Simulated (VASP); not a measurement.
# Find the fault: CaS, density of states

CaS, Fm-3m (no. 225), 2 atoms in the cell. PBE; PAW potentials Ca_sv, S (PBE set).

VASP stops with «IBZKPT: tetrahedron method fails for NKPT<4. NKPT = 1».

The input:

INCAR.step1:
```
SYSTEM = CaS
GGA = PE
ISMEAR = 0
SIGMA = 0.03
LWAVE = .FALSE.
LCHARG = .TRUE.
NBANDS = 24
PREC = Accurate
LASPH = .TRUE.
LREAL = .FALSE.
ALGO = Normal
EDIFF = 1E-6
NELM = 120
GGA_COMPAT = .FALSE.
ENCUT = 300
EFERMI = MIDGAP
```

INCAR.step2:
```
SYSTEM = CaS
GGA = PE
ISMEAR = -5
LWAVE = .FALSE.
LCHARG = .FALSE.
NBANDS = 24
PREC = Accurate
LASPH = .TRUE.
LREAL = .FALSE.
ALGO = Normal
EDIFF = 1E-6
NELM = 92
GGA_COMPAT = .FALSE.
ENCUT = 300
EFERMI = MIDGAP
NEDOS = 2001
LORBIT = 11
EMIN = -13.0295
EMAX = 11.9705
ICHARG = 11
```

KPOINTS.step1:
```
k-points
0
Gamma
  7 7 7
```

KPOINTS.step2:
```
Automatic mesh
0
Gamma
  1 1 1
  0 0 0
```

POSCAR:
```
CaS
1.0
    0.0000000000      2.8430000000      2.8430000000
    2.8430000000      0.0000000000      2.8430000000
    2.8430000000      2.8430000000      0.0000000000
Ca S
1 1
Direct
    0.0000000000      0.0000000000      0.0000000000
    0.5000000000      0.5000000000      0.5000000000
```

Commands (each step's output is kept before the next begins):
```
cat potpaw_PBE.64/Ca_sv/POTCAR potpaw_PBE.64/S/POTCAR > POTCAR
cp INCAR.step1 INCAR
cp KPOINTS.step1 KPOINTS
mpirun -np 1 vasp_std > vasp.out
cp INCAR.step2 INCAR
cp KPOINTS.step2 KPOINTS
mpirun -np 1 vasp_std > vasp.out
```

## Answer

Cause: tetrahedra on too few k points. The tetrahedron method (ISMEAR = -5 or -4) interpolates between k points, and needs at least four that differ by symmetry.

What mends it: k mesh: 1 × 1 × 1 becomes 11 × 11 × 11.

The faulty run was also given a lower NELM, to keep it short.
